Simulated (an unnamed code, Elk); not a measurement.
# Convergence of CuI

```
Cu I
1.0
     0.00000    3.03150    3.03150
     3.03150    0.00000    3.03150
     3.03150    3.03150    0.00000
Cu I
1 1
Direct
  0.75000 0.75000 0.75000
  0.00000 0.00000 0.00000
```

Atoms are numbered in the order listed.

The cell is COD entry 9004456, as deposited and not checked against the literature; nothing was relaxed. It differs from other determinations.

No spin–orbit coupling, which matters for the heavy atoms here.

Sphere radii of the base run: Cu 2.19, I 2.37 bohr.

All numbers below come from Elk 11.2.3 with local patches, DFT, PBE, all-electron APW+lo, Dirac cores, scalar-relativistic bands.

Settings: a Γ-centred 9×9×9 k mesh, Fermi–Dirac smearing of 0.0272 eV, R·Kmax = 8 on the mean sphere radius, lmax = 10, no spin polarisation; the unnamed code's LAPW agrees with Elk's plain run of this crystal within 0.15 eV in the gap (where the two part, Elk's levels and gaps are left out). One setting is then changed at a time.

```tsv
basis extension	free energy less the base's (meV/atom)	gap on the mesh (eV)	Cu1 1s below the valence-band top (eV)	charge in the sphere of Cu1 (e)	loops	basis size at Γ
as above (base)	0.0	1.109	8845.91	27.741	18	320
nxlo = 1	-1.7	1.108	8845.90	27.741	18	334
conduction local orbitals added	-1.5	1.107	8845.90	27.741	18	443
nxoapwlo = 1 (LAPW in place of APW)	?	1.115	8845.86	27.738	18	320
nxlo = 2 with conduction local orbitals	-2.8	1.107	8845.90	27.741	18	475
linearisation energies follow the Fermi level	?	1.107	8845.90	27.741	18	320
```

(1) Fill in "free energy less the base's (meV/atom)" for the row "linearisation energies follow the Fermi level".

(2) Give the missing entry: row "nxoapwlo = 1 (LAPW in place of APW)", column "free energy less the base's (meV/atom)".

Answers

(1) -0.8.

(2) 36.1.

Wall time of the runs with 2 atoms in the input: unnamed code, 27 s. They ran on one thread of various Arm Neoverse and Intel Xeon processors (where recorded). Some hosts were shared, and the unnamed code was a development build.
